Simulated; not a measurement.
## Al on a Mn site in GdMnSi

Level of theory: PBEsol, collinear spin, scalar-relativistic; plane waves to 420 eV (PAW set soft_2), k-mesh 3×3×3.

The relaxed host crystal (no gap at this level of theory):

```xyz
6
Lattice="3.9030 0.0000 0.0000 0.0000 3.9030 0.0000 0.0000 0.0000 7.0446" Properties=species:S:1:pos:R:3 pbc="T T T"
Gd    1.9515    0.0000    4.7010
Gd    0.0000    1.9515    2.3436
Mn    0.0000    0.0000    0.0000
Mn    1.9515    1.9515    0.0000
Si    1.9515    0.0000    1.3958
Si    0.0000    1.9515    5.6488
```

Supercell of 24 atoms, rows of the matrix [[0,2,0],[-2,0,0],[1,-1,1]] times the cell vectors; Al on a Mn site at (0.000, 0.000, 0.000) in fractions of the cell above. Atoms are relaxed at the host's cell, from a start shaken by 0.05 Å near the defect. The cell loses 1 of its 8 Mn, so this is a heavily doped crystal.

Distances from the Al atom (Å), by shell of the perfect crystal:

```csv
shell,perfect crystal,"relaxed, charge 0"
4 Si,2.40,2.52
4 Mn,2.76,2.73
4 Gd,3.05,3.09
```

```
charge  moment of the cell (μB)  moment on Al (μB)  gap of the cell on the mesh (eV)
     0                    45.70               0.00                              0.00
```

Formation energy of the neutral defect: -0.13 eV, taking atoms from and to the elements' standard states (no corrections for gases), so it belongs to those chemical potentials alone.

A negative value doesn't mean that the atoms enter by themselves: with the elements as reservoirs, compounds of them would form first.

Relaxed cell at charge 0:

```
GdMnSi Al_Mn charge 0
1.0
     0.0000    7.8061    0.0000
    -7.8061    0.0000    0.0000
     3.9030   -3.9030    7.0446
Gd Al Mn Si
8 1 7 8
Direct
  0.8317 0.5763 0.6621
  0.3331 0.5747 0.6651
  0.8317 0.0825 0.6622
  0.3332 0.0871 0.6652
  0.4222 0.1669 0.3371
  0.9160 0.1669 0.3370
  0.4238 0.6654 0.3341
  0.9114 0.6653 0.3340
  0.0004 0.9981 0.9996
  0.4976 0.9953 0.9939
  0.0033 0.5010 0.0053
  0.5003 0.4982 0.9996
  0.7530 0.7508 0.9997
  0.2478 0.7507 0.9996
  0.7530 0.2456 0.9996
  0.2478 0.2455 0.9995
  0.5970 0.3420 0.1930
  0.1065 0.3635 0.2117
  0.5971 0.8477 0.1931
  0.1065 0.8449 0.2118
  0.6566 0.4015 0.8063
  0.1508 0.4014 0.8061
  0.6350 0.8921 0.7875
  0.1537 0.8920 0.7875
```

Caveats: Gd without a U keeps its half-filled shell, but its 4f levels lie too near the Fermi level; open f or d shells may hold a state above the lowest; small supercell, so energies and levels can be off by tenths of an eV; one random start near the defect, so other minima are possible.

Wall time of the runs, where recorded: PBEsol single point (24 atoms), 29 s; PBEsol cell relaxation (2 runs, 6 atoms), 35 to 42 s each; PBEsol relaxation (24 atoms), 9.6 min. They ran on 8 threads of Arm Neoverse V1. Launch command: `dft run input.yaml --threads 8 --pin off --max-ram 14336MiB --backend cpu --events-out ev --progress --plain --runs-dir out`. The times give a sense of scale, and aren't a controlled comparison. The machines were shared, and the program was a development build.
